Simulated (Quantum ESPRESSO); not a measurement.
The system is CaS (Oldhamite).

```
CELL_PARAMETERS angstrom
0.00000 2.84300 2.84300
2.84300 0.00000 2.84300
2.84300 2.84300 0.00000
ATOMIC_POSITIONS crystal
Ca 0.00000 0.00000 0.00000
S 0.50000 0.50000 0.50000
```

Base run:

```yaml
Program: Quantum ESPRESSO 7.5
Functional: LDA
Potentials_or_basis: GBRV 1.5 LDA
Cutoff: 612 eV
Density_cutoff: 4898 eV
k_mesh: 6 × 6 × 6, shifted
Occupations: fermi-dirac, width 0.05 eV
Spin: no spin polarisation
```

Its results: pressure -3.9 GPa.

Question: The run is repeated on the same cell with these changes: k mesh from 6 × 6 × 6, shifted to 2 × 2 × 2. What comes out?

Answer: Pressure -0.6 GPa.

Caveats: some runs use coarse meshes; the cell is more than 3 GPa from zero pressure, which shifts response properties (some runs).

Run times: of two timed runs behind this (inputs of 2 atoms), the shorter took 22 s of wall time and the longer 83 s, on one thread of Intel Xeon 6975P-C (Granite Rapids). The hosts were shared, so the times are rough.
